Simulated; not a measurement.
Gradients around a point defect in HfO2 with Nb replacing Hf

Defect: Nb replacing Hf, cell charge +1, 48 atoms; a supercell of HfO2 (baddeleyite type, P2_1/c) built from a structure deposited in the COD, with the ions relaxed around the defect (PBE).

```xyz
48
Lattice="-5.9767 5.1857 5.2139 4.2593 -5.1857 5.2139 5.9767 5.1857 -5.2139" Properties=species:S:1:pos:R:3 pbc="T T T"
Nb    1.2173    0.2429    1.0985
Hf    0.3709    0.2244    6.2984
Hf    1.2364    5.3988    1.0807
Hf    6.3532    0.2204    1.0934
Hf    3.4564    2.8190    1.5249
Hf   -1.6602    7.9878    1.5403
Hf   -2.5321    2.8140    6.7194
Hf   -1.6893    2.8164    1.5073
Hf    3.0215    4.9822    4.1180
Hf    3.8833    4.9780   -1.0861
Hf    3.0242   -0.2155    4.1318
Hf   -2.0897    4.9527    4.1226
Hf    0.8258    2.3870    3.7157
Hf    5.9167   -2.7945    3.6890
Hf    6.7714    2.3671   -1.5206
Hf    5.9183    2.3775    3.6950
O     1.8696    3.9299    2.5052
O     6.9878   -1.2533    2.5052
O     1.8409   -1.1941    2.4423
O     1.0235   -1.2538    7.7094
O     2.7584    1.2999    0.1496
O     1.9615    1.3391    5.3229
O     2.8067    6.5335    0.0976
O     7.9426    1.3283    0.1073
O     2.3530    1.2402    2.6890
O    -2.7299    6.4556    2.7268
O     2.3831    6.4484    2.7129
O     3.2479    6.4462   -2.5072
O     1.5007    3.8503    5.1258
O     2.3115    3.8361   -0.1053
O     1.4474   -1.3444    5.0974
O    -3.6976    3.8759    5.1123
O     0.1036    1.6862    1.7406
O    -0.7984    1.7393    7.0065
O     0.0759    6.9362    1.7717
O     5.1837    1.7444    1.7802
O     4.6141    4.3464    0.8316
O    -0.4126    9.5550    0.8568
O    -1.3467    4.3182    6.0229
O    -0.4927    4.3176    0.8233
O     4.1707    3.4328    3.4474
O     5.0465    3.4443   -1.7795
O     4.1483   -1.7690    3.4349
O    -0.9138    3.4295    3.4108
O    -0.3515    0.8583    4.3803
O     4.7899   -4.3643    4.4332
O     5.6167    0.8503   -0.8252
O     4.7591    0.8361    4.3777
```

Sites (sets of like atoms) are named by element and the number of their first atom in this list.

The defect sits at fractional position (0.1288, 0.2419, 0.1600).

All values are calculated (DFT, PBE, plane waves and PAW (field gradients read without the response of the frozen cores, which leaves them typically 4 to 6 % off), scalar-relativistic, 420 eV cutoff, Γ-centred 3×4×3 k-points, Fermi–Dirac smearing 0.01 eV, cell charge +1), not measured.

Conventions: |V_zz| ≥ |V_yy| ≥ |V_xx|, η = (V_xx − V_yy)/V_zz, C_Q = eQV_zz/h.

Moments used: Q(93Nb) = -320.0 mb; Q(17O) = -25.58 mb; Q(177Hf) = 3365 mb.

Problem. What gradients do the nuclei at and around the defect feel?

Solution. The run is not spin-polarised.

```
site  atoms alike  distance (Å)  V_zz (10²¹ V/m²)     η  C_Q (MHz)
  Nb            1          0.00              6.91  0.25      -53.5
 O33            1          1.93              2.58  0.58      -1.60
 O38            1          1.96              2.97  0.33      -1.83
 O19            1          2.06             -2.56  0.80       1.58
 O46            1          2.08              2.60  0.77      -1.61
 O21            1          2.10             -2.38  0.96       1.47
 O25            1          2.19              1.31  0.91     -0.810
 O32            1          2.23              2.47  0.54      -1.53
 Hf9            1          3.32             13.65  0.52       1111
Hf13            1          3.41             15.50  0.42       1261
Hf14            1          3.42             10.55  0.58        858
 Hf5            1          3.44             13.91  0.17       1131
 Hf2            1          5.27             11.68  0.10        950
 O37            1          5.33              1.32  0.96     -0.819
```

The nearest sites are listed, then the nearest (where missing) and the farthest of each element: 14 of 48 sites, with |V_zz| up to 14.57 on the others.

In the pure host the sites of Hf and O aren't cubic and carry a gradient already, which isn't given here, so their values aren't the defect's effect alone.

The impurity has 7 O at 1.93–2.23 Å.

The defect repeats with the cell of 48 atoms, so it feels its images. Hf2 and O37 lie about as near to a second image as to the first, so V_zz and η there (zeros too) aren't those beside a lone defect. A uniform background compensates the cell's charge. Without spin–orbit coupling the gradients at and beside Hf can be off by some per cent, at some sites by more. Where η is near 1 the sign of V_zz means little.

The relaxation (7 steps) took 8.6 min of wall time (33 min of CPU time) and 6.5 GiB at its peak, on 4 threads of Intel Xeon 6975P-C (Granite Rapids) (x86_64; 16 cores open to the job, memory cap 8.0 GiB, no GPU), a shared host with a load of 0.6 a core.
